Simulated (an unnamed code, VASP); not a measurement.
## SbSe: VASP beside the unnamed code

```
Sb Se
1.0
     1.93321    1.11614    4.00246
    -1.93321    1.11614    4.00246
     0.00000   -2.23228    4.00246
Sb Se
1 1
Direct
  0.25002 0.25002 0.25002
  0.74997 0.74997 0.74997
```

Alike in both runs: functional PBE; k mesh 6 × 6 × 6; occupations gaussian, width 0.1 eV; no spin polarisation.

The unnamed code relaxed the structure, and its values are those at the end. VASP's run is a single point on that final structure, the one shown.

```csv
,VASP,unnamed code
version,VASP 6.6.1,unnamed code
potentials or method,"VASP PAW PBE potentials, release 64 (Sb, Se)","scalar-relativistic, plane waves, PAW"
plane-wave cutoff (eV),520,420
valence electrons in the cell,11,31
```

|  | VASP | unnamed code | unnamed code less VASP |
| --- | --- | --- | --- |
| gap on the k mesh at the Fermi level (eV) | none | none | - |
| pressure (GPa) | -0.2 | -0.1 | +0.12 |

A gap of «none» marks a metal or a gap that the smearing closes. The two sets of potentials don't hold the same shells in valence.

The runs have no spin-orbit coupling, so splittings on Sb are missing.
